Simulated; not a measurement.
Runs of the program on GaCuSe2. The structure is tetragonal, space group I-42d (No. 122). The conventional cell has a = 5.619 Å, b = 5.619 Å, c = 11.026 Å, α = 90.00°, β = 90.00°, γ = 90.00°. Se (site symmetry 2) is surrounded by 2 Ga at 2.42 Å and 2 Cu at 2.42 Å. Ga (site symmetry -4) is surrounded by 4 Se at 2.42 Å. Cu (site symmetry -4) is surrounded by 4 Se at 2.42 Å.

| level | k mesh | cutoff (eV) | smearing | level | run kind | points for each segment of the path | gap on the mesh (eV) | pressure (GPa) | largest force (eV/Å) |
| --- | --- | --- | --- | --- | --- | --- | --- | --- | --- |
| HSE06 | 4 × 4 × 4 | 420 | fixed | hse06 | scf | - | (a) | - | - |
| LDA | 7 × 7 × 7 | 420 | fermi-dirac 0.05 eV | - | - | 10 | none | -3.0 | 0.45 |
| LDA | 6 × 6 × 6 | 420 | fixed | lda | scf | - | (c) | -3.0 | 0.45 |
| r2SCAN | 7 × 7 × 7 | 500 | fermi-dirac 0.05 eV | - | - | 10 | 0.63 | 0.3 | 0.23 |
| PBEsol | 6 × 6 × 6 | 420 | fixed | pbesol | scf | - | 0.16 | -0.7 | (b) |

Alike in all rows: task band structure; potentials or basis built-in PAW; no spin polarisation; cell as given.

Question: Estimate the missing entries.

Answer: (a) 1.43; (b) 0.43; (c) 0.08.

Caveats: the PAW data sets come from PBE, with cores solved anew for the run's functional, which leaves a small shift of forces and pressure; the run has no spin polarisation (some runs).

A k mesh can miss the band edges, and the runs leave out spin-orbit coupling on Ga, Se.

A gap of «none» marks a metal or a gap under the smearing width.

Not every run made on this cell is shown here.

Wall times with 8 atoms in the input: PBEsol band structure, 21 s on 2 threads; LDA band structure (2 runs), 20 to 92 s each on 2 to 4 threads; r2SCAN band structure, 69 s on 4 threads; HSE06 band structure, 2 min on one NVIDIA H100 GPU, with 2 threads. They ran on 2 to 4 threads of various AMD EPYC, Arm Neoverse and Intel Xeon processors, plus one NVIDIA H100 GPU for one of the runs. This isn't a like-for-like benchmark. The hosts were shared with other jobs. The program was a development build.
